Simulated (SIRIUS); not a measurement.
## HgS under changes of volume

One of the cells (22.170 Å³/atom); the others are scaled copies at fixed shape and fractional positions:

```xyz
2
Lattice="0.0000 2.8092 2.8092 2.8092 0.0000 2.8092 2.8092 2.8092 0.0000" Properties=species:S:1:pos:R:3 pbc="T T T"
Hg    0.0000    0.0000    0.0000
S     2.8092    2.8092    2.8092
```

Measurements of this composition are mostly on another form, of space group No. 152.

- Program: SIRIUS 7.10.0
- Functional: PBEsol
- Potentials or basis: PseudoDojo 0.4.1 PBEsol standard (scalar relativistic)
- Cutoff: 915 eV
- Density cutoff: 3659 eV
- k mesh: 8 × 8 × 8
- Occupations: fermi-dirac, width 0.05 eV
- Spin: no spin polarisation

```tsv
volume (Å³/atom)	energy over the lowest point (meV/atom)	pressure (GPa)
20.431	0.00	-0.9
20.866	4.58	-2.4
21.301	13.12	-3.8
22.170	40.20	-6.1
22.605	?	?
23.040	77.92	-7.8
```

Problem. What does the run at 22.605 Å³/atom give?

Solution. Energy over the lowest point 57.90 meV/atom; pressure -7.0 GPa.

Worked out: A Birch-Murnaghan fit of order 3 (a polynomial in V^(-2/3)) to the other rows has its minimum at 20.21 Å³/atom, just outside them, with B0 = V·E''(V) = 83 GPa and B' = 5.2. It gives 57.91 meV/atom at 22.605 Å³/atom, against the run's 57.90, and -dE/dV = -7.0 GPa, against -7.0.

Energies are extrapolated to zero smearing.

Time and hardware: 6 timed runs behind this (PBEsol single point; inputs of 2 atoms) took 37 to 41 s of wall time each (median 39 s), on one thread of Arm Neoverse V2. The hosts were shared with other jobs, which can slow a run.
